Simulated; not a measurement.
# In2Au: the effect of functional

In2Au:

```
Au In
1.0
     0.00000    3.29378    3.29378
     3.29378    0.00000    3.29378
     3.29378    3.29378    0.00000
Au In
1 2
Direct
  0.00000 0.00000 0.00000
  0.75000 0.75000 0.75000
  0.25000 0.25000 0.25000
```

The cell isn't the ideal one: volume scaled by 1.04.

Alike in all runs:

| Property | Result |
| --- | --- |
| Program | unnamed code |
| Task | single point |
| Potentials or basis | all-electron LAPW, scalar-relativistic |
| Cutoff | 233 eV (chosen from the basis error) |
| Basis error allowed | 0.002 eV/atom |
| k mesh | 7 × 7 × 7 |
| Occupations | fermi-dirac, width 0.05 eV |
| Spin | no spin polarisation |

```csv
functional,pressure (GPa)
LDA,-3.1
PBEsol,?
r2SCAN,-0.2
```

What does the run with functional PBEsol give?

Pressure -0.9 GPa.

Cost: 3 timed runs behind this (inputs of 3 atoms) took 7.3 to 8.8 s of wall time each, on 2 threads of Arm Neoverse V2. The hosts were shared with other jobs. The program was a development build.
